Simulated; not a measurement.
The calculation used DFT PBE, scalar-relativistic, plane waves, PAW. All cells share a 420 eV cutoff and Γ-centred k meshes spaced at most 0.3 Å⁻¹ (0.19 for metals, 2π included).

These are static lattice energies at zero pressure. Only the structures computed here compete, so a lower one can exist. The k mesh leaves about 4 meV/atom of noise in metals. No run is spin-polarised.

6 distinct structures were compared, and only named types are asked about.

Problem. Which is lower for P3Ru, the Li3N or the Na3As structure, and by how much?

Solution. The Na3As structure, by 299 meV/atom. It takes 14.9 Å³/atom against 19.0.

Problem. Which is lower for P3Ru, the Li3N or the BiF3 (D0_3) structure, and by how much?

Solution. The BiF3 (D0_3) structure, by 170 meV/atom. It takes 13.6 Å³/atom against 19.0.

Problem. Which is lower for P3Ru, the BiF3 (D0_3) or the Cu3Au (L1_2) structure, and by how much?

Solution. The BiF3 (D0_3) structure, by 205 meV/atom. It takes 13.6 Å³/atom against 14.1.

Cost: 8 of the runs behind this (PBE cell relaxation; inputs of 2 to 16 atoms) needed 18 s to 3.5 min of wall time each (median 83 s), on 1 to 4 threads of various AMD EPYC, Arm Neoverse and Intel Xeon processors (where recorded). Some hosts were shared, and the program was a development build.
